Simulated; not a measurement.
The cell is CaCd2As2 (started from an entry of an open crystallographic database); cell and atoms were relaxed with r2SCAN. It is trigonal, P-3m1 (No. 164); conventional cell a = 4.409 Å, c = 7.192 Å, 24.21 Å³ an atom. Ca has 6 As at 3.06 Å; Cd has 4 As at 2.71–2.85 Å; As has 4 Cd at 2.71–2.85 Å and 3 Ca at 3.06 Å.

The questions ask for values computed with an electronic-structure code on this geometry. The values are computed, spin-unpolarised, and not measurements.

Task: Is there a gap with LDA, and of what kind?

Result: With LDA the gap is 0.08 eV and direct, at Γ. (So small a gap could close between the points sampled.)

Task: Estimate the gap with PBE on 6×6×4.

Result: With PBE the gap is 0.27 eV and direct, at Γ. The gap differs by +0.19 eV from LDA's.

Task: What does r2SCAN give for the gap (6×6×4 mesh)?

Result: The r2SCAN gap is direct at Γ: 0.77 eV. The gap differs by +0.69 eV from LDA's.

Task: How does the gap change from LDA to HSE06 (6×6×2)?

Result: HSE06 gives a direct gap of 0.96 eV at Γ. The gap differs by +0.88 eV from LDA's.

Task: How does the gap change from LDA to PBE0 (6×6×2)?

Result: PBE0 gives a direct gap of 1.53 eV at Γ. The gap differs by +1.45 eV from LDA's.

Spin-orbit coupling is left out.

The meshes of the hybrids are coarse, so their gaps aren't converged to the digits shown.

Gaps under 0.1 eV (LDA) can't be told from a closed one: the bands may be in normal order or already inverted, which a gap's size doesn't show.
